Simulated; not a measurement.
# ZrO2: the effect of functional

ZrO2:

```
Zr O
1.0
     0.00000    2.52799    2.52799
     2.52799    0.00000    2.52799
     2.52799    2.52799    0.00000
Zr O
1 2
Direct
  0.00000 0.00000 0.00000
  0.75000 0.75000 0.75000
  0.25000 0.25000 0.25000
```

Measurements of this composition are mostly on another form, of space group No. 14.

The cell isn't the ideal one: volume scaled by 0.98.

Alike in all runs:

| Property | Result |
| --- | --- |
| Program | unnamed code |
| Task | single point |
| Potentials or basis | all-electron LAPW, scalar-relativistic |
| Basis error allowed | 0.002 eV/atom |
| k mesh | 9 × 9 × 9 |
| Occupations | fermi-dirac, width 0.05 eV |
| Spin | no spin polarisation |

```tsv
functional	cutoff	gap on the mesh (eV)	pressure (GPa)
LDA	293 eV (chosen from the basis error)	?	?
PBEsol	294 eV (chosen from the basis error)	3.39	1.2
r2SCAN	294 eV (chosen from the basis error)	4.00	5.1
```

Q: What does the run with functional LDA give?

A: gap on the mesh 3.35 eV; pressure -4.6 GPa.

Caveats: an odd mesh through Γ misses points on the zone boundary, where band edges often lie.

The runs don't all hold the same shells in valence.

Wall times with 3 atoms in the input: PBEsol single point, 7.7 s; LDA single point, 8.9 s; r2SCAN single point, 9.6 s. They ran on 2 threads of Intel Xeon Platinum 8375C (Ice Lake). The times give a sense of scale, and aren't a controlled comparison. The hosts were shared, so the times are rough. The program was a development build.
